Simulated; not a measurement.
# Li: the cost of one run

Computed with an electronic-structure code (DFT r²SCAN, scalar-relativistic, unless a step's input says otherwise).

## Step 1: The structure to begin with

The structure is hexagonal, space group P6_3/mmc (No. 194). The conventional cell has a = 3.015 Å, b = 3.015 Å, c = 5.108 Å, α = 90.00°, β = 90.00°, γ = 120.00°. Around Li (site symmetry -6m2) lie 12 Li at 3.01 to 3.09 Å.

Coordinates:

```xyz
2
Lattice="3.0148 0.0000 0.0000 -1.5074 2.6109 0.0000 0.0000 0.0000 5.1083" Properties=species:S:1:pos:R:3 pbc="T T T"
Li    0.0000    1.7406    1.2771
Li    1.5074    0.8703    3.8312
```

Structure from a Materials Project entry, not relaxed further.

Atoms are numbered in the order of the input: Li1, Li2.

## Step 2: Volume × 0.9405, LAPW

The input, input.yaml:

```yaml
crystal:
  lattice:
    - [2.9537762113, 0.0, 0.0]
    - [-1.4768881056, 2.558045236, 0.0]
    - [0.0, 0.0, 5.0049285501]
  atoms:
    - { symbol: Li, position: [0.3333333333, 0.6666666667, 0.25] }
    - { symbol: Li, position: [0.6666666667, 0.3333333333, 0.75] }
kpoints:
  mp_grid: { grid: [14, 14, 7] }
scf:
  occupations: { method: fermi_dirac, width: 0.05 }
hamiltonian:
  xc: r2scan
  pseudopotentials: { kind: all_electron, lapw: { basis_error: 0.001 } }
output:
  forces: true
  stress: true
  eigenvalues: true
```

The run is started by

```console
$ dft run input.yaml --threads 1 --pin off --max-ram 2048MiB --backend cpu --events-out ev --progress --plain --runs-dir out
```

Q: Estimate wall time and peak memory on 1 thread of Intel Xeon 6975P-C (Granite Rapids), shared host.

About 1.4 s, with a peak of 0.25 GiB.
